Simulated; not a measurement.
## Response of NbRu to small distortions

```yaml
crystal:
  lattice:
    - [3.00000, 0.00000, 0.00000]
    - [0.00000, 3.00000, 0.00000]
    - [0.00000, 0.00000, 3.38000]
  atoms:
    - { symbol: Nb, position: [0.00000, 0.00000, 0.00000] }
    - { symbol: Ru, position: [0.50000, 0.50000, 0.50000] }
```

Atoms are numbered in the order listed.

The geometry is COD entry 1538200, unchecked; take it as a test cell.

Spin polarisation is left out, and whether a magnetic state lies lower isn't shown here.

Method: DFT, PBE, all-electron LAPW, scalar-relativistic.

Sampling and basis: a Γ-centred 11×11×10 k mesh, Fermi–Dirac smearing of 0.05 eV, basis error target 0.5 meV/atom, no spin polarisation.

The unchanged cell is at 12.93 GPa.

In a metal, stresses and small energies carry noise from the k mesh.

x, y and z are the Cartesian axes of the cell as listed; fractional coordinates follow a strain, and an engineering shear is twice the off-diagonal strain component.

With this change (xy engineering shear strain of -4 %), what becomes of the energy and stress?

Energy change +5 meV/atom; stress change (xx, yy, zz, yz, xz, xy) 0.21, 0.21, 0.38, 0.00, 0.00, 2.53 GPa, compression positive.

With this change (z strained by +1 % at fixed volume), what becomes of the energy and stress?

Energy change under 1 meV/atom; stress change (xx, yy, zz, yz, xz, xy) 0.34, 0.34, -0.56, 0.00, 0.00, 0.00 GPa, compression positive.

With atom 2 (Ru) moved by (0.0000, 0.0000, 0.2000) Å: energy change +53 meV/atom; stress change (xx, yy, zz, yz, xz, xy) 3.43, 3.43, 2.73, 0.00, 0.00, 0.00 GPa, compression positive; change of the force on Ru2 (0.000, 0.000, -1.259) eV/Å.

What force constant does this one finite step give for Ru2 along its displacement (all its periodic images move with it)?

k = −ΔF·u/|u|² = 6.29 eV/Å², so the force pulls the atom back.

Timing: 4 timed runs behind this (inputs of 2 atoms) took 33 to 84 s of wall time each, on one thread of Arm Neoverse V2 (where recorded). Launch command: `dft run input.yaml --threads 1 --pin off --max-ram 2048MiB --backend cpu --events-out ev --progress --plain --runs-dir out`. Some hosts were shared, so the times are rough. The program was a development build.
